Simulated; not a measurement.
## RbCaH₃ (Pm-3m), zone-centre modes

Level of theory: DFT PBE, scalar-relativistic, plane waves, PAW. The runs took a 420 eV cutoff, a Γ-centred 4×4×4 mesh and Gaussian smearing (0.05 eV). No spin polarisation.

Reference structure (relaxed at this level; it needn't be the usual structure):

```
CELL_PARAMETERS angstrom
-4.54028 0.00000 -4.54028
0.00000 -4.54028 -4.54028
-4.54028 -4.54028 0.00000
ATOMIC_POSITIONS crystal
Rb 0.50000 0.50000 0.50000
Rb 0.00000 0.00000 0.00000
Ca 0.25000 0.25000 0.25000
Ca 0.75000 0.75000 0.75000
H 0.50000 0.00000 0.50000
H 0.00000 0.50000 0.00000
H 0.50000 0.00000 0.00000
H 0.00000 0.50000 0.50000
H 0.00000 0.00000 0.50000
H 0.50000 0.50000 0.00000
```

Harmonic modes by finite displacements of 0.02 Å, without the LO–TO term. The cell doubles the primitive one, so its zone centre also holds the primitive cell's point q = (1/2, 1/2, 1/2).

(1) At this geometry, is the structure stable against these modes?

(2) List the wavenumbers in cm⁻¹.

## Answers

(1) Yes: no mode is imaginary beyond 10 cm⁻¹, and only the three translations lie near zero.

(2) 0, 0, 0, 63, 63, 63, 98, 98, 98, 176, 176, 176, 207, 207, 207, 385, 385, 385, 446, 446, 446, 634, 634, 634, 1069, 1069, 1069, 1073, 1073, 1274.

Cost: 1 run of about 0.35 core-minutes, on Arm Neoverse V2 (shared hosts).